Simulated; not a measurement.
**What DFT gives for CdHClO**

```yaml
crystal:
  lattice:
    - [3.65518, 0.00000, 0.00000]
    - [-1.82759, 3.16548, 0.00000]
    - [0.00000, 0.00000, 10.20366]
  atoms:
    - { symbol: Cd, position: [0.33330, 0.66670, 0.00791] }
    - { symbol: Cd, position: [0.66660, 0.33330, 0.50791] }
    - { symbol: O, position: [0.00000, 0.00000, 0.08920] }
    - { symbol: O, position: [0.00000, 0.00000, 0.58920] }
    - { symbol: Cl, position: [0.33330, 0.66670, 0.34330] }
    - { symbol: Cl, position: [0.66660, 0.33330, 0.84330] }
    - { symbol: H, position: [0.00000, 0.00000, 0.18000] }
    - { symbol: H, position: [0.00000, 0.00000, 0.68000] }
```

Single point with PBE, no spin polarisation. Cutoff 420 eV, PAW datasets, 8×8×3 Γ-centred k mesh, cold filling (width 0.1003 eV).

Formation energy: -1.08 eV an atom against the elements' usual phases (free molecules for gases, crystals otherwise, with no correction for O₂ or N₂), so it is bound against them; other compounds may still compete. Relaxing would lower it.
Band edges: Within 0.7 eV of the edges, the states project mainly on Cl p (57 %) and O p (34 %) below the gap and on Cd s (58 %) above it.
Electronic structure: The gap is 2.64 eV, direct at the points sampled. A semilocal functional usually gives too small a gap.
Stress: The pressure is 5.9 GPa (compression positive), so with the atoms held at these fractions the cell would first expand; the forces are large, so a full relaxation may end otherwise. The principal stresses 3.9, 3.9, 10.0 GPa differ, so its shape would change too.

Origin: a database entry at a rescaled volume. Caveats: forces this large suggest misplaced atoms in the database entry; atoms or cell far from equilibrium.

The run behind this (8 atoms in its input) needed 60 s on one thread (processor not recorded). The program was a development build.
